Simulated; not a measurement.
A run of the program is set up as follows.

The input input.yaml:

```yaml
crystal:
  lattice:
    - [3.798949, 0.0, 0.0]
    - [0.0, 1.806697, 2.139481]
    - [0.0, -1.806697, 2.139481]
  atoms:
    - { symbol: Ti, position: [0.0, 0.044836, 0.044836] }
    - { symbol: Si, position: [0.5, 0.556664, 0.556664] }
kpoints:
  mp_grid: { grid: [4, 5, 5] }
scf:
  occupations: { method: fermi_dirac, width: 0.05 }
hamiltonian:
  xc: { preset: hse06, exx: { coeff: 0.25, omega: 0.15 } }
  pseudopotentials: { kind: all_electron, datasets: crystal }
output:
  forces: true
  stress: true
```

Potentials or basis: all-electron PAW datasets made for the crystal.

Run with:

```console
$ dft run input.yaml --threads 1 --pin off --max-ram 3072MiB --backend cpu --events-out ev --progress --plain --runs-dir out
```

Question: Predict the largest force.

Answer: 0.030 eV/Å.

Question: Predict the pressure.

Answer: -1.8 GPa.

Question: What does it give for the band gap on the k mesh?

Answer: None (metal or under the smearing width).

Stress tensor (GPa, compression positive):
```
-6.12  0.00  0.00
 0.00 -3.45  0.00
 0.00  0.00  4.15
```

Caveat: the k mesh is coarse (spacing up to 0.46 Å⁻¹), so the values aren't converged, least of all with exact exchange; the k mesh is thin for a metal, which can move the energy by tens of meV per atom.

Time and hardware: the HSE(alpha single point behind this (2 atoms in its input) took 7.8 min of wall time on one thread of Intel Xeon at 2.5 GHz (Skylake/Cascade Lake), with a peak memory of 0.69 GiB. The host was shared, and the program was a development build.
